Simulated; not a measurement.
## Calculated with an electronic-structure code: SiO$_{2}$, settings compared

The input file (plane waves):

```yaml
crystal:
  lattice:
    - [4.97333706, 0.0, 0.0]
    - [-2.48666853, 4.30704048, 0.0]
    - [0.0, 0.0, 5.43197333]
  atoms:
    - { symbol: Si, position: [0.5, 0.0, 0.0] }
    - { symbol: Si, position: [0.5, 0.5, 0.33333] }
    - { symbol: Si, position: [0.0, 0.5, 0.66667] }
    - { symbol: O, position: [0.4157, 0.20785, 0.16667] }
    - { symbol: O, position: [0.20785, 0.4157, 0.5] }
    - { symbol: O, position: [0.79215, 0.20785, 0.83334] }
    - { symbol: O, position: [0.5843, 0.79215, 0.16667] }
    - { symbol: O, position: [0.79215, 0.5843, 0.5] }
    - { symbol: O, position: [0.20785, 0.79215, 0.83334] }
  symmetry: { tolerance: 0.0003 }
kpoints:
  mp_grid: { grid: [4, 4, 4], shift: [0, 0, 0] }
magnetization:
  spin_polarized: false
scf:
  occupations: { method: methfessel_paxton, width: 0.0156 }
hamiltonian:
  pseudopotentials: { kind: paw }
  xc: pbe
basis:
  ecutwfc: 420
output:
  forces: true
  stress: true
  eigenvalues: true
```

Run with:

```bash
dft run input.yaml --threads 1 --pin off --max-ram 2560MiB --backend cpu --events-out ev --progress --plain --runs-dir out
```

Origin of the cell: a database entry, scaled a little.

Output of this run (shortened):

```
SCF iter   1: F=—  HF=-5321.730100 eV  Δρ=1.39e-3  dr2=1.16e-3
SCF iter   2: F=—  HF=-5321.733154 eV  S|Δr|=    0.00e0  Δρ=6.43e-4  dr2=1.79e-4  defer=29
SCF iter   3: F=—  HF=-5321.733584 eV  S|Δr|=    0.00e0  Δρ=1.85e-4  dr2=1.89e-5  defer=17
SCF iter   4: F=—  HF=-5321.733597 eV  S|Δr|=    0.00e0  Δρ=3.31e-5  dr2=9.27e-7  defer=17
SCF iter   5: F=-5321.733598 eV  HF=-5321.733598 eV  S|Δr|=    0.00e0  Δρ=4.50e-6  dr2=3.28e-8
SCF 1 converged in 5 iterations: F = -5321.733598 eV  dr2 = 3.28e-8
SCF converged after 5 iterations
Stability not checked: this state was not tested for a lower state beside it, because cold or Methfessel-Paxton smearing, or corrected tetrahedra, fill the levels in a way that the test cannot read (fill_not_monotonic; […]
Free energy (F): -5321.733598 eV
Harris-Foulkes:  -5321.733598 eV  (|F-HF|=2.68e-8)
Internal energy: -5321.733598 eV  (E = F + TS)
E sigma→0 (E₀):  -5321.733598 eV
Fermi energy:    5.328497 eV
--- Per-component energies (eV) ---
  E_band       = -226.095469
  E_kinetic    = 1220.794793
  E_local      = -3137.256011  (includes V_loc(G=0)·N_el)
  E_nonlocal   = 364.652632
  E_hartree    = 1136.813616
  E_xc         = -615.874113
  E_vxc        = -715.204900  (∫ρ·V_xc dr)
  E_paw        = -2496.450122  (= ΣΔE_a)
  E_vpaw       = -232.724151  (= ΣTr[D̂ρ^β])
  E_aug_tail   = 0.015843  (compensation charges beyond the density's cutoff)
  E_ewald      = -1794.430236
  E_smearing   = -0.000000  (= −TS)
  Σ components = -5321.733598   (vs F -5321.733598, Δ=0.00e0)
--- Forces (eV/Å), atoms counted from 1 ---
  atom   1  Si     0.000000     0.000000     0.000000
  atom   2  Si     0.000000     0.000000    -0.000000
[… 2 lines left out …]
  atom   5  O      0.000000    -0.647173    -0.000000
  atom   6  O      0.560468    -0.323586    -0.000000
  atom   7  O      0.560468     0.323586     0.000000
  atom   8  O     -0.000000     0.647173    -0.000000
  atom   9  O     -0.560468     0.323586    -0.000000
  max |Σ_I F_I| component: 1.11e-16 eV/Å
--- Stress (GPa, compression-positive) ---
       16.183450       0.000000      -0.000000
        0.000000      16.183450       0.000000
        0.000000       0.000000      16.359492
  P = ⅓ Tr σ = 16.2421 GPa (162.421 kbar)
```

The same input was run again with these changes:

1. `basis.ecutrho_ratio` default → 4
2. `scf.lower_state_search` default → light; `total_charge` default → 1; `scf.mixing.preconditioner` default → kerker
3. `kpoints.mp_grid.grid` [4, 4, 4] → [6, 6, 6]; `accuracy` default → low
4. `magnetization` { spin_polarized: false } → { spin_polarized: true, initial_magnetization: 7 }; `scf.max_iter` default → 50; typed moments: none

| run | end | SCF iterations | P (GPa) | max force component (eV/Å) | gap on mesh (eV) | moment (μB) | ΔE(σ→0) (meV/atom) |
| --- | --- | --- | --- | --- | --- | --- | --- |
| base | converged | 5 | 16.24 | 0.647 | 6.00 | – | 0 |
| 1 | converged | 5 | 16.24 | 0.647 | 6.00 | – | 0.00 |
| 2 | converged | 9 | – | 0.588 | – | – | – |
| 3 | converged | 6 | 16.24 | 0.647 | 6.00 | – | -0.01 |
| 4 | converged | 14 | 16.24 | 0.647 | 6.00 | 0.00 | 0.00 |

Energies are compared only where functional, datasets, charge and starting cell are the same.

Run 2: charged cell with a uniform background, whose pressure depends on convention; no moments, though an odd count or open d shells may carry them; the k mesh is coarse if the cell is a metal.
Run 4: a starting moment was lost.

Time of the base run: 3.3 s on 1 thread of Arm Neoverse V2, with other jobs on the host, peak memory 0.3 GiB, from the program's own first density.
